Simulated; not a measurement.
# Pressure against volume: HfRu

```yaml
crystal:
  lattice:
    - [3.22500, 0.00000, 0.00000]
    - [0.00000, 3.22500, 0.00000]
    - [0.00000, 0.00000, 3.22500]
  atoms:
    - { symbol: Hf, position: [0.00000, 0.00000, 0.00000] }
    - { symbol: Ru, position: [0.50000, 0.50000, 0.50000] }
```

The cell is COD entry 1523508, as deposited and not checked against the literature; nothing was relaxed.

No spin–orbit coupling, which matters for the heavy atoms here.

Methods: DFT, PBE, all-electron LAPW, scalar-relativistic; DFT, PBE, PAW with the program's default frozen-core files, scalar-relativistic.

For LAPW: a Γ-centred 11×11×11 k mesh, Fermi–Dirac smearing of 0.08 eV, basis error target 0.5 meV/atom, no spin polarisation. PAW takes a cutoff of 420 eV at this cell. The runs share mesh, smearing and spin set-up. Plane-wave (PAW) pressures include the program's estimate of the Pulay term.

The cell above is scaled evenly, with fractional coordinates and shape held.

**Question.** Estimate the equilibrium volume and bulk modulus that LAPW (all electrons) gives for this fixed shape.

**Answer.** V0 = 17.14 Å³/atom, B0 = 195 GPa, B0′ = 4.1, from a third-order Birch–Murnaghan fit to these pressures:
```
V/V(cell)  V (Å³/atom)  P, LAPW (GPa)  P, PAW (GPa)  free energy over the lowest listed, PAW (meV/atom)
   0.9405       15.773          19.18         19.20                                                75.6
   0.9700       16.268          11.32         11.33                                                28.8
   1.0000       16.771           4.42          4.43                                                 4.3
   1.0300       17.274          -1.53         -1.52                                                 0.0
   1.0600       17.777          -6.64         -6.64                                                13.0
```

PAW's V0 lies 0.00 % from the all-electron value and its B0 0.0 %. Symmetry fixes shape and coordinates here, so this is the relaxed modulus.

Run times: 10 timed runs behind this (inputs of 2 atoms) needed 5.2 to 44 s of wall time each (median 24 s), on one thread (processor not recorded). The program was a development build.
